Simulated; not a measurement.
**LiC: input, output and frames of a trajectory**

Computed with DFT PBE, scalar-relativistic, plane waves, PAW. Settings: plane waves to 420 eV, k-mesh 2×2×2 (shifted by 0.5, 0.5, 0.5 steps), Fermi–Dirac smearing 0.069 eV. The mesh is coarse. No spin polarisation.

16 atoms, starting at 1.02 times the perfect crystal's volume (space group Immm, the cell as given, not relaxed at this level); Langevin thermostat at 800 K (friction 0.02 fs⁻¹), fixed cell; 115 steps of 3 fs. The run is short and not equilibrated. The time step is on the long side.

The run converged.

Command:
```bash
dft run input.yaml --threads 4 --pin off --max-ram 5120MiB --backend cpu --events-out ev --progress --plain --runs-dir out
```

Input:
```yaml
crystal:
  lattice:
    - [3.6761861353, -4.8631956344, 0.0]
    - [3.6761861353, 4.8631956344, 0.0]
    - [-3.6761861353, 0.0, 5.4703904528]
  atoms:
    - { symbol: Li, position: [0.868, 0.368, 0.236] }
    - { symbol: Li, position: [0.618, 0.618, 0.736] }
    - { symbol: Li, position: [0.368, 0.868, 0.236] }
    - { symbol: Li, position: [0.118, 0.118, 0.736] }
    - { symbol: Li, position: [0.382, 0.382, 0.264] }
    - { symbol: Li, position: [0.132, 0.632, 0.764] }
    - { symbol: Li, position: [0.882, 0.882, 0.264] }
    - { symbol: Li, position: [0.632, 0.132, 0.764] }
    - { symbol: C, position: [0.93655, 0.06345, 0.0] }
    - { symbol: C, position: [0.68655, 0.31345, 0.5] }
    - { symbol: C, position: [0.43655, 0.56345, 0.0] }
    - { symbol: C, position: [0.18655, 0.81345, 0.5] }
    - { symbol: C, position: [0.56345, 0.43655, 0.0] }
    - { symbol: C, position: [0.31345, 0.68655, 0.5] }
    - { symbol: C, position: [0.06345, 0.93655, 0.0] }
    - { symbol: C, position: [0.81345, 0.18655, 0.5] }
basis:
  ecutwfc: 420
kpoints:
  mp_grid: { grid: [2, 2, 2], shift: [0.5, 0.5, 0.5] }
hamiltonian:
  xc: pbe
scf:
  occupations: { method: fermi_dirac, width: 0.0689 }
  lower_state_search: "off"
  convergence: { dr2_threshold: 1.0e-07 }
output:
  forces: true
  stress: true
md:
  timestep: 3.0
  n_steps: 115
  ensemble: nvt_langevin
  temperature: 800.0
  initial_velocities: maxwell_boltzmann
  seed: 45580
  friction: 0.02
```

Output (its end):
```
...
SCF 116 converged in 9 iterations: F = -3643.143406 eV  dr2 = 2.55e-8
md step   115: t =   345.00 fs T =  1045.7 K  F+E_penalty+E_count = -3643.14340607 eV  E_kin = 2.162660 eV  P_inst = 1.6682 GPa (9 SCF iters)
SCF converged after 9 iterations
Free energy (F): -3643.143406 eV
Harris-Foulkes:  -3643.143406 eV  (|F-HF|=8.31e-9)
Internal energy: -3643.143406 eV  (E = F + TS)
E sigma→0 (E₀):  -3643.143406 eV
Fermi energy:    2.783488 eV
--- Per-component energies (eV) ---
  E_band       = -793.160242
  E_kinetic    = 869.837102
  E_local      = -2224.778746  (includes V_loc(G=0)·N_el)
  E_nonlocal   = -39.880425
  E_hartree    = 666.241357
  E_xc         = -465.689859
  E_vxc        = -579.684744  (∫ρ·V_xc dr)
  E_paw        = -959.253950  (= ΣΔE_a)
  E_vpaw       = -151.135922  (= ΣTr[D̂ρ^β])
  E_aug_tail   = 0.000170  (compensation charges beyond the density's cutoff)
  E_ewald      = -1489.619056
  E_smearing   = -0.000000  (= −TS)
  E_closure    = -0.000000  (closes the sum)
  Σ components = -3643.143406   (vs F -3643.143406, Δ=0.00e0)
--- Forces (eV/Å), atoms counted from 1 ---
  atom   1  Li     0.06533774     0.19833306    -0.34668234
  atom   2  Li     0.06072445    -1.18319079     0.53128602
  atom   3  Li    -0.46163119    -0.20954185     0.71240554
  atom   4  Li    -0.92716423    -0.50364391    -1.50273145
  atom   5  Li    -0.52447212     1.37286315     0.02411411
  atom   6  Li    -0.40538435     0.88258206    -0.31054786
  atom   7  Li    -0.07168499    -0.57032863     0.28146330
  atom   8  Li    -0.21992695     0.36774437    -0.21002997
  atom   9  C      0.20788015     1.03339146    -0.37171739
  atom  10  C      0.38483139    -2.70353722     1.36062893
  atom  11  C      1.50146361    -1.13193198     0.60302352
  atom  12  C     -1.45574803    -2.06824255    -0.31957109
  atom  13  C      0.36978160     1.09772052     0.07276631
  atom  14  C      1.58439064     3.19278616    -0.39727285
  atom  15  C      0.13573241    -1.41795489    -0.53987124
  atom  16  C     -0.24408744     1.64313345     0.41278337
  max |Σ_I F_I| component: 1.82e-4 eV/Å
--- Stress (GPa, compression-positive) ---
        1.156481       0.113106      -0.047469
        0.113105      -1.450810      -1.948683
       -0.047465      -1.948685       1.756007
  P = ⅓ Tr σ = 0.4872 GPa (4.872 kbar)
--- MD trajectory: 115 steps, t = 0.0 → 345.0 fs ---
  final state: T = 1045.7 K   F+E_penalty+E_count = -3643.14340607 eV   E_kin = 2.162660 eV
```

Frames along the run (Å, eV/Å; dE is the potential energy from the first frame):

```xyz
16
Lattice="3.676 -4.863 0.000 3.676 4.863 0.000 -3.676 0.000 5.470" Properties=species:S:1:pos:R:3:forces:R:3 pbc="T T T" time_fs=0.00 dE_eV=0.0000 T_K=750
Li    3.676   -2.432    1.291    0.000    0.000    0.023
Li    1.838    0.000    4.026    0.000    0.000    0.023
Li    3.676    2.432    1.291    0.000    0.000    0.023
Li   -1.838    0.000    4.026    0.000    0.000    0.023
Li    1.838    0.000    1.444    0.000    0.000   -0.023
Li    0.000    2.432    4.179    0.000    0.000   -0.023
Li    5.514    0.000    1.444    0.000    0.000   -0.023
Li    0.000   -2.432    4.179    0.000    0.000   -0.023
C     3.676   -4.246    0.000    0.000    2.061    0.000
C     1.838   -1.814    2.735    0.000    2.062    0.000
C     3.676    0.617    0.000    0.000    2.062    0.000
C     1.838    3.049    2.735    0.000    2.062    0.000
C     3.676   -0.617    0.000    0.000   -2.062    0.000
C     1.838    1.814    2.735    0.000   -2.061    0.000
C     3.676    4.246    0.000    0.000   -2.061    0.000
C     1.838   -3.049    2.735    0.000   -2.062    0.000
16
Lattice="3.676 -4.863 0.000 3.676 4.863 0.000 -3.676 0.000 5.470" Properties=species:S:1:pos:R:3:forces:R:3 pbc="T T T" time_fs=27.00 dE_eV=1.9150 T_K=462
Li    3.612   -2.410    1.424    0.507   -0.092   -0.487
Li    2.144    0.312    3.992   -0.380   -0.342    0.115
Li    3.570    2.310    1.139    0.271    0.351    1.271
Li   -1.719    0.123    3.870   -0.466   -0.604    0.238
Li    1.846    0.309    1.574   -0.090   -0.841   -0.579
Li   -0.390    2.314    4.187    1.004    0.326    0.218
Li    5.247    0.202    1.343    0.897   -0.699    0.411
Li    0.228   -2.416    4.164   -0.464    0.058   -0.369
C     3.521   -4.357    0.069    1.042   -1.349    0.665
C     2.075   -1.848    2.595   -1.202   -1.438    0.499
C     3.721    0.585    0.199   -1.279   -1.567   -2.287
C     1.749    3.284    2.751    0.287   -2.355   -0.365
C     3.619   -0.501   -0.477    0.944    1.339    1.694
C     1.986    2.023    2.702   -0.694    1.666    0.229
C     3.633    4.125    0.388   -0.394    2.495   -1.484
C     1.895   -3.124    2.653    0.018    3.053    0.230
16
Lattice="3.676 -4.863 0.000 3.676 4.863 0.000 -3.676 0.000 5.470" Properties=species:S:1:pos:R:3:forces:R:3 pbc="T T T" time_fs=54.00 dE_eV=1.5002 T_K=874
Li    3.667   -2.393    1.364   -0.099    0.098   -0.184
Li    2.058    0.114    4.033   -0.006   -0.173   -0.256
Li    3.947    2.497    1.670   -1.480    0.096   -1.531
Li   -1.609   -0.231    3.727   -0.150    0.570    0.553
Li    1.781    0.173    1.255    0.145   -0.047    0.318
Li   -0.140    2.247    4.428   -0.093    0.498   -0.158
Li    5.388    0.071    1.342   -0.270   -0.106   -0.071
Li    0.053   -2.480    3.990    0.485   -0.141    0.805
C     3.495   -4.254    0.376    0.506    1.456   -0.351
C     1.938   -1.722    2.585    0.193   -2.450    0.745
C     3.556    0.402    0.049    0.086    1.043    0.140
C     1.776    3.115    2.428   -0.013    0.231   -0.001
C     3.887   -0.668   -0.501   -0.439   -0.708    0.148
C     2.087    1.981    2.848   -0.577   -0.905    0.128
C     3.536    4.264    0.094    0.563   -1.681   -0.432
C     1.791   -3.004    2.732    1.150    2.216    0.147
16
Lattice="3.676 -4.863 0.000 3.676 4.863 0.000 -3.676 0.000 5.470" Properties=species:S:1:pos:R:3:forces:R:3 pbc="T T T" time_fs=81.00 dE_eV=1.5754 T_K=1034
Li    3.294   -2.494    1.245    0.499    0.501    0.297
Li    1.725   -0.076    4.029    0.212    0.589   -0.072
Li    3.766    2.828    1.417    0.347   -0.335    0.641
Li   -1.698   -0.117    3.980   -0.313    0.157   -0.255
Li    1.940    0.218    1.164   -0.137    0.126    0.416
Li   -0.154    2.485    4.685   -0.271   -0.505   -1.487
Li    5.481   -0.166    1.303   -0.457    0.090   -0.067
Li   -0.150   -2.599    4.209    0.303   -0.057   -0.174
C     3.424   -4.197    0.206    0.716   -1.073   -0.806
C     1.786   -1.769    2.978    0.097    0.025   -0.577
C     3.629    0.511   -0.228    0.276    1.002    0.575
C     1.790    2.652    2.004    0.128    0.266    0.847
C     3.675   -0.734   -0.175   -0.788   -0.903    0.179
C     1.906    1.706    2.832   -0.144    0.360   -0.254
C     3.731    4.339   -0.096    0.059    0.908    0.518
C     1.875   -3.000    2.760   -0.527   -1.151    0.218
16
Lattice="3.676 -4.863 0.000 3.676 4.863 0.000 -3.676 0.000 5.470" Properties=species:S:1:pos:R:3:forces:R:3 pbc="T T T" time_fs=105.00 dE_eV=1.6512 T_K=837
Li    3.108   -2.278    1.341    0.767   -0.131   -0.354
Li    1.554    0.183    3.989    0.239   -0.438   -0.027
Li    3.829    2.826    1.650   -0.363    0.095   -1.002
Li   -1.983    0.034    3.921    0.238   -0.019    0.155
Li    2.045    0.412    1.304   -0.477   -0.219   -0.245
Li   -0.335    2.621    4.256    0.550   -0.260    0.382
Li    5.419   -0.095    1.206    0.032    0.083   -0.066
Li   -0.214   -2.487    4.381   -0.044    0.633   -0.655
C     3.534   -4.161   -0.098   -0.311    0.396    0.306
C     1.666   -1.900    3.012    0.205    0.653    0.299
C     3.674    0.682   -0.165   -0.701   -1.609    0.415
C     1.795    2.762    2.021   -0.262    1.478    0.048
C     3.419   -0.556    0.073    0.797    1.584   -0.830
C     1.784    1.745    2.738   -0.126   -0.060    0.840
C     4.060    4.449    0.071   -0.606   -1.342    0.179
C     1.684   -3.089    2.620    0.060   -0.845    0.556
16
Lattice="3.676 -4.863 0.000 3.676 4.863 0.000 -3.676 0.000 5.470" Properties=species:S:1:pos:R:3:forces:R:3 pbc="T T T" time_fs=132.00 dE_eV=1.5776 T_K=794
Li    3.277   -2.141    1.171    0.306   -0.546    0.525
Li    1.571    0.362    4.062    0.200    0.095   -0.045
Li    3.737    2.836    1.383   -0.382   -0.942    0.170
Li   -2.103    0.237    4.122    0.530   -0.531   -0.212
Li    1.723    0.277    1.458    0.704    0.314    0.431
Li   -0.245    2.756    3.980    0.533   -0.391    0.518
Li    5.355    0.075    1.335    0.086    0.276   -0.008
Li    0.060   -2.212    4.235   -0.358   -0.173   -0.127
C     3.619   -4.134   -0.035    0.069   -1.008    0.444
C     1.774   -1.954    2.787   -0.887   -0.903   -0.009
C     3.548    0.817   -0.161   -0.061   -1.161    0.750
C     1.614    3.273    2.385    0.351    0.913    0.084
C     3.578   -0.415    0.191   -0.315    1.617   -1.497
C     1.552    2.110    2.805    0.287   -1.926    0.378
C     3.998    4.417    0.299   -1.800    1.754   -1.410
C     1.488   -3.200    2.693    0.737    2.613    0.007
16
Lattice="3.676 -4.863 0.000 3.676 4.863 0.000 -3.676 0.000 5.470" Properties=species:S:1:pos:R:3:forces:R:3 pbc="T T T" time_fs=159.00 dE_eV=1.7316 T_K=837
Li    3.483   -2.026    1.355    0.088   -0.155   -0.216
Li    1.485    0.216    4.007    0.796   -0.093    0.410
Li    3.511    2.565    1.254   -0.148   -0.022    0.151
Li   -1.922    0.118    4.136   -0.517    0.443    0.275
Li    1.375    0.515    1.721    0.208   -1.227   -1.252
Li    0.060    2.541    4.225   -0.676    0.744   -0.229
Li    5.487    0.238    1.599   -0.286   -0.522   -0.569
Li    0.301   -2.319    4.126   -1.025    0.140    1.024
C     3.604   -4.028    0.097   -0.596   -1.284   -0.087
C     1.808   -1.820    2.673   -1.108   -0.280    0.278
C     3.465    0.806   -0.361    0.295    0.443    0.811
C     1.494    3.442    2.936    0.804   -3.707   -1.117
C     3.577   -0.349    0.101    0.007   -0.670   -0.066
C     1.544    2.170    2.677    0.326    3.074    1.120
C     3.371    4.439    0.111    0.744    1.278   -0.032
C     1.506   -3.055    2.758    1.087    1.837   -0.500
16
Lattice="3.676 -4.863 0.000 3.676 4.863 0.000 -3.676 0.000 5.470" Properties=species:S:1:pos:R:3:forces:R:3 pbc="T T T" time_fs=186.00 dE_eV=1.5050 T_K=768
Li    3.540   -2.072    1.416   -0.062    0.070    0.251
Li    1.869   -0.035    4.044   -0.825    1.300    0.142
Li    3.454    2.416    1.312    0.135    0.155    0.003
Li   -1.953    0.339    4.141   -0.166   -0.174   -0.035
Li    1.282    0.243    1.601    0.376    0.073   -0.139
Li   -0.363    2.878    4.210    0.555   -0.789   -0.007
Li    5.480    0.041    1.726   -0.297    0.797   -0.704
Li   -0.211   -2.307    4.612   -0.133    0.867   -1.426
C     3.257   -4.010    0.038    0.931    2.125    0.805
C     1.762   -1.505    2.782   -0.028    3.063   -0.246
C     3.506    0.922   -0.253   -0.047   -0.956    0.357
C     1.666    3.295    2.921   -0.027    0.281    0.288
C     3.623   -0.335   -0.107   -0.376    0.720    0.322
C     1.859    2.072    2.731   -0.601   -0.683   -0.024
C     3.216    4.491    0.039    0.791   -2.588    0.578
C     1.662   -2.706    2.637   -0.227   -4.261   -0.165
16
Lattice="3.676 -4.863 0.000 3.676 4.863 0.000 -3.676 0.000 5.470" Properties=species:S:1:pos:R:3:forces:R:3 pbc="T T T" time_fs=213.00 dE_eV=1.5824 T_K=595
Li    3.367   -2.123    1.611    0.713    0.015   -0.727
Li    1.525    0.498    4.099    0.379   -0.855    0.084
Li    3.801    2.397    1.396   -1.082    0.660   -0.189
Li   -1.828    0.380    4.130   -0.550   -0.133   -0.263
Li    1.328    0.206    1.426    0.488    0.229    0.269
Li   -0.330    2.768    4.141    0.138    0.194    0.427
Li    5.382    0.286    1.519   -0.037   -0.563   -0.049
Li   -0.500   -2.027    4.503    0.334   -0.453   -0.412
C     3.374   -3.928    0.206   -0.363   -4.106   -1.007
C     1.583   -1.464    2.697    0.336   -5.187    0.331
C     3.547    1.024   -0.096   -0.015    1.144   -0.098
C     1.782    3.178    2.663   -0.239   -1.048    0.418
C     3.511   -0.210   -0.013   -0.472   -1.726    0.466
C     1.825    1.899    2.737   -0.468    2.426   -0.391
C     3.286    4.483    0.001    0.916    4.483    0.513
C     1.666   -2.803    2.708   -0.077    4.921    0.627
16
Lattice="3.676 -4.863 0.000 3.676 4.863 0.000 -3.676 0.000 5.470" Properties=species:S:1:pos:R:3:forces:R:3 pbc="T T T" time_fs=240.00 dE_eV=1.1610 T_K=582
Li    3.364   -1.996    1.531   -0.107   -0.592   -0.371
Li    1.688    0.411    4.091   -0.281   -0.393   -0.014
Li    3.382    2.719    1.287    0.437    0.111   -0.043
Li   -2.240    0.318    4.092    0.997   -0.055   -0.467
Li    1.725    0.381    1.485   -0.668   -0.298    0.173
Li   -0.287    2.652    4.055    0.206    0.079    0.450
Li    5.340    0.247    1.390   -0.079    0.316    0.212
Li   -0.485   -2.215    4.257    0.480    0.267    0.216
C     3.438   -3.917    0.299   -0.825    3.704    1.390
C     1.451   -1.629    2.695    0.021    4.621   -0.822
C     3.445    0.814   -0.045   -0.049   -0.237    0.302
C     1.725    3.358    2.572   -0.416    1.244   -0.105
C     3.202   -0.399    0.238    0.972    0.827   -0.773
C     1.632    2.144    2.809   -0.056   -1.358    0.207
C     3.658    4.735   -0.219   -0.689   -4.283   -0.999
C     1.550   -2.787    3.034    0.056   -3.955    0.644
16
Lattice="3.676 -4.863 0.000 3.676 4.863 0.000 -3.676 0.000 5.470" Properties=species:S:1:pos:R:3:forces:R:3 pbc="T T T" time_fs=264.00 dE_eV=1.5116 T_K=546
Li    3.198   -2.245    1.329    0.264    0.765    0.525
Li    1.671    0.206    4.067   -0.371    0.261    0.116
Li    3.504    3.126    1.031   -0.353   -0.805    0.969
Li   -1.984    0.432    4.043   -0.140   -0.964    0.126
Li    1.668    0.303    1.632   -0.037    0.344   -0.338
Li   -0.114    2.606    4.045   -0.144    0.226    0.054
Li    5.196    0.421    1.342   -0.467   -0.221    0.353
Li   -0.230   -2.298    4.172   -0.341    0.180    0.090
C     3.428   -4.015    0.499    0.138   -4.949   -4.289
C     1.319   -1.517    2.791    1.334   -2.601    0.200
C     3.321    0.819   -0.103    0.719    0.212    0.384
C     1.498    3.479    2.476    0.298   -0.540    0.342
C     3.221   -0.423    0.103    0.203    0.061   -0.163
C     1.668    2.278    2.839   -0.076   -0.141   -0.250
C     3.480    4.603   -0.282   -0.211    4.848    3.121
C     1.590   -2.766    3.026   -0.815    3.324   -1.240
16
Lattice="3.676 -4.863 0.000 3.676 4.863 0.000 -3.676 0.000 5.470" Properties=species:S:1:pos:R:3:forces:R:3 pbc="T T T" time_fs=291.00 dE_eV=1.1965 T_K=673
Li    3.361   -2.161    1.412   -0.015   -0.111   -0.444
Li    1.462    0.185    4.129   -0.029    0.280   -0.032
Li    3.369    2.942    1.139    0.057   -0.095    0.179
Li   -1.863    0.255    3.827   -0.115    0.412    0.600
Li    1.452    0.562    1.593    0.350   -0.342   -0.161
Li   -0.351    2.789    4.050    0.135    0.047    0.211
Li    4.976    0.315    1.504    0.211    0.717   -0.654
Li   -0.332   -2.246    3.980    0.447    0.126    0.490
C     3.400   -4.264    0.459    1.042    6.221    3.969
C     1.475   -1.395    2.681   -0.350    2.133   -0.184
C     3.362    0.968    0.010   -0.114    0.278    0.004
C     1.518    3.516    2.548    0.117   -1.361    0.617
C     3.285   -0.288   -0.008    0.132   -0.443   -0.035
C     1.663    2.300    2.862   -0.536    0.325   -0.445
C     3.207    4.550   -0.266   -0.848   -5.508   -4.326
C     1.700   -2.604    2.743   -0.484   -2.676    0.210
16
Lattice="3.676 -4.863 0.000 3.676 4.863 0.000 -3.676 0.000 5.470" Properties=species:S:1:pos:R:3:forces:R:3 pbc="T T T" time_fs=318.00 dE_eV=1.2103 T_K=662
Li    3.460   -1.950    1.411    0.023   -0.562   -0.030
Li    1.327    0.250    4.036    0.373    0.241    0.155
Li    3.450    2.738    1.318   -0.218    0.417   -0.179
Li   -2.087    0.366    3.987   -0.011    0.110    0.370
Li    1.455    0.638    1.591    0.177   -0.621   -0.501
Li   -0.428    2.754    4.003    0.236    0.111    0.525
Li    5.176    0.571    1.377    0.014   -0.424    0.289
Li   -0.328   -2.117    4.219    0.164   -0.076    0.243
C     3.262   -4.082    0.416    0.702   -2.657   -2.467
C     1.630   -1.306    2.561   -0.412    0.257    0.332
C     3.444    0.993    0.105   -0.647   -1.238   -0.294
C     1.826    3.468    2.933   -0.674    0.526   -0.209
C     3.468   -0.272    0.255   -0.200    1.223   -0.842
C     1.589    2.246    2.811   -0.101   -0.354    0.179
C     3.172    4.456   -0.140    0.507    3.510    1.437
C     1.540   -2.555    2.485    0.066   -0.464    0.993
16
Lattice="3.676 -4.863 0.000 3.676 4.863 0.000 -3.676 0.000 5.470" Properties=species:S:1:pos:R:3:forces:R:3 pbc="T T T" time_fs=345.00 dE_eV=1.7560 T_K=1046
Li    3.631   -2.077    1.590    0.065    0.198   -0.347
Li    1.611    0.523    3.972    0.061   -1.183    0.531
Li    3.584    2.980    1.183   -0.462   -0.210    0.712
Li   -1.895    0.599    4.465   -0.927   -0.504   -1.503
Li    1.815    0.204    1.379   -0.524    1.373    0.024
Li   -0.036    2.596    4.272   -0.405    0.883   -0.311
Li    5.380    0.680    1.391   -0.072   -0.570    0.281
Li    0.012   -2.090    4.373   -0.220    0.368   -0.210
C     3.561   -3.740    0.253    0.208    1.033   -0.372
C     1.615   -1.275    2.491    0.385   -2.704    1.361
C     3.308    1.056    0.087    1.501   -1.132    0.603
C     1.943    3.370    3.044   -1.456   -2.068   -0.320
C     3.510   -0.201    0.115    0.370    1.098    0.073
C     1.517    2.145    2.983    1.584    3.193   -0.397
C     3.406    4.759    0.138    0.136   -1.418   -0.540
C     1.690   -2.544    2.646   -0.244    1.643    0.413
```

Wall times with 16 atoms in the input: PBE single point, 1 s; PBE dynamics run, 2 min. They ran on 4 threads (processor not recorded). The times give a sense of scale, and aren't a controlled comparison. The program was a development build.
